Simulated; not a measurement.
# In2S3: the band gap up the ladder of functionals

One table from this session's results is given with a row withheld; the runs are named, their logs left out.

Code: an electronic-structure code. PAW datasets, plane waves. Calculated at 0 K for a non-magnetic cell.

## The cell

The cell was relaxed beforehand with r2SCAN.

The symmetry is R-3c (No. 167, trigonal); a = 6.603 Å, c = 17.719 Å in the conventional setting, 22.30 Å³ an atom. Around In lie 6 S at 2.57–2.71 Å; around S lie 4 In at 2.57–2.71 Å.

Coordinates:

```
In S
1.0
     3.30154    1.90614    5.90625
    -3.30154    1.90614    5.90625
     0.00000   -3.81229    5.90625
In S
4 6
Cartesian
  0.0000 0.0000 15.1392
  0.0000 0.0000 11.4389
  0.0000 0.0000 2.5796
  0.0000 0.0000 6.2798
  -2.3125 -0.1932 7.3828
  0.9890 2.0993 7.3828
  1.3236 -1.9061 7.3828
  2.3125 0.1932 10.3359
  -1.3236 1.9061 10.3359
  -0.9890 -2.0993 10.3359
```

The first run:

input.yaml reads:

```yaml
crystal:
  lattice:
    - [3.301536635, 1.906143065, 5.9062515386]
    - [-3.301536635, 1.906143065, 5.9062515386]
    - [0.0, -3.8122861299, 5.9062515386]
  atoms:
    - { symbol: In, position: [0.8544161616, 0.8544161616, 0.8544161616] }
    - { symbol: In, position: [0.6455838384, 0.6455838384, 0.6455838384] }
    - { symbol: In, position: [0.1455838384, 0.1455838384, 0.1455838384] }
    - { symbol: In, position: [0.3544161616, 0.3544161616, 0.3544161616] }
    - { symbol: S, position: [0.0495542095, 0.75, 0.4504457905] }
    - { symbol: S, position: [0.75, 0.4504457905, 0.0495542095] }
    - { symbol: S, position: [0.4504457905, 0.0495542095, 0.75] }
    - { symbol: S, position: [0.9504457905, 0.25, 0.5495542095] }
    - { symbol: S, position: [0.5495542095, 0.9504457905, 0.25] }
    - { symbol: S, position: [0.25, 0.5495542095, 0.9504457905] }
kpoints:
  mp_grid: { grid: [6, 6, 6] }
  band_path:
    path:
      - [[0.0, 0.0, 0.0], [0.5, 0.5, 0.5], [0.7638955497898, 0.2361044502102, 0.5]]
      - [[0.5, -0.2361044502102, 0.2361044502102], [0.5, 2.908106373995e-17, 1.131732974873e-16], [0.0, 0.0, 0.0], [0.3680522251051, -0.3680522251051, 1.684053402464e-17]]
      - [[0.6319477748949, 3.45576866987e-17, 0.3680522251051], [0.5, 2.559563835531e-17, 0.5], [0.0, 0.0, 0.0]]
    npoints: 10
hamiltonian:
  xc: pbe
scf:
  occupations: { method: fermi_dirac, width: 0.02 }
  n_extra_bands: 6
output:
  forces: true
  stress: true
  eigenvalues: true
```

Launch:

```
$ dft run input.yaml --threads 2 --pin off --max-ram 20275MiB --backend cpu --events-out ev --progress --plain --runs-dir out
```

Steps of the session up to this table: PBE band path; Single point with r2SCAN; Single point with HSE06; PBE+SOC; PBE0; LDA; DDH-PBE0 at the same geometry; LC-ωPBE at the same geometry.

One table of the session follows, with a row left open; its other results are not shown here.

```
   level  gap (eV)
     PBE      0.45
  r2SCAN      1.01
   HSE06      1.39
 PBE+SOC      0.45
    PBE0      2.02
     LDA      0.19
DDH-PBE0      1.09
 LC-ωPBE         ?
```

**Question.** Estimate the row for LC-ωPBE.

The run gave: gap (eV): 6.26. In the column «gap (eV)» it is the highest.

Meshes: PBE 6×6×6, r2SCAN 6×6×6, HSE06 4×4×4, PBE+SOC 6×6×6, PBE0 4×4×4, LDA 6×6×6, DDH-PBE0 4×4×4, LC-ωPBE 4×4×4.

What this shows: LDA gives the least gap, 0.19 eV, and LC-ωPBE the largest, 6.26 eV. PBE reaches 32 % of the HSE06 value, and r2SCAN 72 %. PBE0 lies 0.63 eV above HSE06, which differs from it by screening the long-range exchange.

To keep in mind: Warnings in the runs' records: stress scf threshold loose, stress exchange threshold loose.

Run times: 8 timed runs behind this (inputs of 10 atoms) needed 9.8 s to 2.6 min of wall time each (median 69 s), on 2 threads of AMD EPYC 7R13 (Zen 3), plus one NVIDIA H100 GPU for 5 of the runs. Of these: LDA single point, 9.8 s on 2 threads; PBE band structure, 14 s on 2 threads; r2SCAN single point, 19 s on 2 threads; PBE0 single point, 2 min on one NVIDIA H100 GPU, with 2 threads; HSE06 single point, 2.1 min on one NVIDIA H100 GPU, with 2 threads; LC-wPBE single point, 2.5 min on one NVIDIA H100 GPU, with 2 threads. Each time covers all that its run computed. The hosts were shared, and the program was a development build.
